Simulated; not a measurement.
**H in HgPd**

These are results of an electronic-structure code, DFT r2SCAN, scalar-relativistic, plane waves, PAW, not measurements.

Plane waves to 500 eV, a k mesh through Γ of 12×12×10 on the computed 2-atom cell and Gaussian smearing (0.10 eV); no spin polarisation for the host; each changed cell takes a mesh and smearing chosen by its own gap and starts from the host's moments or customary ones, or runs without spin. Cells and atoms are relaxed to the nearest stationary point that keeps the symmetry of their start (forces under 0.02 to 0.04 eV/Å, stress under 0.1 to 0.2 GPa); energies are at zero smearing, without zero-point or thermal terms.

Relaxed host (gap on the mesh 0 eV):

```
Hg Pd
1.0
     3.05270    0.00000    0.00000
     0.00000    3.05270    0.00000
     0.00000    0.00000    3.74976
Hg Pd
1 1
Direct
  0.00000 0.00000 0.00000
  0.50000 0.50000 0.50000
```

Cases: (1) 1 H in a 1×1×1 repeat of the cell, at (0.000 0.000 0.500) in fractions of that repeat, 1.87 Å from the nearest atom of the relaxed host; (2) 4 H in a 1×1×1 repeat of the cell, at (0.000 0.500 0.222), (0.000 0.500 0.778), (0.500 0.000 0.222), (0.500 0.000 0.778) in fractions of that repeat, 1.74 Å from the nearest atom of the relaxed host; (3) 1 H in a 2×2×1 repeat of the cell, at (0.500 0.500 0.500) in fractions of that repeat, 1.87 Å from the nearest atom of the relaxed host.

The table gives the energy per H taken from half an H2 molecule (negative: uptake is favourable), the swelling and the final surroundings.

```
case formula energy per H (eV)  ΔV (%) principal strains (%) nearest host atoms of the first H
   1    HgHPd               0.68   +15.4        +37.2 -8.3 -8.3                 4 (Pd) from 1.98 Å
   2   HgH4Pd               0.57  +111.6      +46.1 +20.3 +20.3                 2 (Pd) from 1.89 Å
   3  Hg4HPd4               0.95    +2.6         +9.2 -3.1 -3.1               6 (HgPd) from 2.05 Å
```

Each ion keeps what symmetry its start has, so a lower place off a symmetric site can be missed, above all for H.

Relaxed structure of case 2, the lowest per ion:

Space group P4/mmm (No. 123). a = 3.674 Å, b = 3.674 Å, c = 5.480 Å, α = 90.00°, β = 90.00°, γ = 90.00°
| atom | site | symmetry | x | y | z |
| --- | --- | --- | --- | --- | --- |
| Hg | 1a | 4/mmm | 0.0000 | 0.0000 | 0.0000 |
| Pd | 1d | 4/mmm | 0.5000 | 0.5000 | 0.5000 |
| H | 4i | 2mm. | 0.0000 | 0.5000 | 0.4195 |

Spin-orbit coupling is left out. In HgH4Pd a bond of the host changes by more than 0.6 Å or the volume by a third: the framework has rearranged or swollen or shrunk strongly, and the figure may no longer describe a topotactic step.

Cost: 4 runs of about 10 core-minutes in all, on Arm Neoverse V1 (shared hosts).